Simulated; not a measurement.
# CsMg3 under changes of volume

One of the cells (38.779 Å³/atom); the others are scaled copies at fixed shape and fractional positions:

```
Cs Mg
1.0
     3.75260    0.00000    0.00000
     0.00000    4.90076    0.00000
     0.00000    0.00000    8.43452
Cs Mg
1 3
Direct
  0.50000 0.00000 0.13759
  0.50000 0.50000 0.74904
  0.00000 0.50000 0.44918
  0.00000 0.00000 0.66419
```

The cell comes from a database or a generator and needn't be the stable form of this composition.

```yaml
Program: an electronic-structure code
Functional: PBE
Potentials_or_basis: built-in PAW
Cutoff: "420 eV (not typed: the program's choice for these potentials)"
k_mesh: 7 × 6 × 3
Occupations: fermi-dirac, width 0.05 eV
Spin: no spin polarisation
```

```csv
volume (Å³/atom),energy over the lowest point (meV/atom),pressure (GPa),largest force (eV/Å)
36.452,?,?,?
37.228,3.09,0.6,0.090
38.003,0.83,0.3,0.082
38.779,0.00,0.0,0.075
39.555,0.47,-0.2,0.084
40.330,2.11,-0.5,0.111
41.106,4.81,-0.7,0.135
```

Q: What does the run at 36.452 Å³/atom give?

A: Energy over the lowest point 6.93 meV/atom; pressure 1.0 GPa; largest force 0.132 eV/Å.

Worked out: A Birch-Murnaghan fit of order 3 (a polynomial in V^(-2/3)) to the other rows has its minimum at 38.87 Å³/atom with B0 = V·E''(V) = 13.2 GPa and B' = 4.1 at fixed shape and positions, which overstates the stiffness. It gives 6.94 meV/atom at 36.452 Å³/atom, against the run's 6.93, and -dE/dV = 1.0 GPa, against 1.0.

Energies are extrapolated to zero smearing.

Run times: 7 timed runs behind this (PBE single point; inputs of 4 atoms) took 8.6 to 15 s of wall time each (median 11 s), on 2 threads of Intel Xeon at 2.5 GHz (Skylake/Cascade Lake). Launch command: `dft run input.yaml --threads 2 --pin off --max-ram 5120MiB --backend cpu --events-out ev --progress --plain --runs-dir out`. The hosts were shared, so the times are rough. The program was a development build.
